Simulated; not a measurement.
**Point defect: Si on an As site in GaAs**

These are results of DFT LDA, scalar-relativistic, plane waves, PAW, not measurements. Settings: 420 eV cutoff, 3×3×3 k-mesh, Gaussian smearing of 0.02 eV, collinear spin in charge 0 alone.

Host crystal, relaxed:

```cif
data_structure
_symmetry_space_group_name_H-M 'P 1'
_symmetry_Int_Tables_number 1
_cell_length_a 3.9622
_cell_length_b 3.9622
_cell_length_c 3.9622
_cell_angle_alpha 60.000
_cell_angle_beta 60.000
_cell_angle_gamma 60.000
_cell_volume 43.98
loop_
_atom_site_label
_atom_site_type_symbol
_atom_site_fract_x
_atom_site_fract_y
_atom_site_fract_z
_atom_site_occupancy
Ga1 Ga 0.00000 0.00000 0.00000 1
As1 As 0.75000 0.75000 0.75000 1
```

Supercell of 32 atoms, rows in host cell vectors: 1 1 -3; -3 1 1; 1 1 1. Atoms relax at the host's cell from a start displaced at random by 0.06 Å near the defect, so other minima may exist. The cell is small, so energies carry finite-size errors of tenths of an eV. The host's Kohn–Sham gap is 0.49 eV. Charged cells are corrected for image charges with the computed static dielectric tensor (mean 15.8) and aligned with the host's potential at far atoms (alignment terms reach 0.12 eV; the program doubts the alignment in some charges, where it is up to 0.12 eV). No band-filling term is added, and the Fermi level counts from the host's valence band top.

Starting moments were lost in some runs.

Defect: Si on an As site at (0.750, 0.750, 0.750) of the host cell.

Task: Does the neutral defect carry a moment, and how do its surroundings relax?

Result: It adds no moment. The nearest neighbours before are 4 Ga at 2.43 Å; after relaxation the atoms near the site are 4 Ga at 2.36 Å; the largest move is 0.07 Å.

Task: Charges 0, -1 were computed. Which is stable where in the gap?

Result: Among the charges computed the stable one is 0 at the valence band top, changing to -1 at 0.16 eV. In charge 0 the cell has partly filled bands: a level of the defect may be part filled, the carrier may sit in the host's bands, or levels may cross between the k points, so transitions that involve it are doubtful. Levels between neighbouring charges: (0/-1) 0.16 eV.

Cost: 3 runs of about 2 core-hours in all, on Intel Xeon Processor @ 2.10GHz (Emerald Rapids) (shared hosts).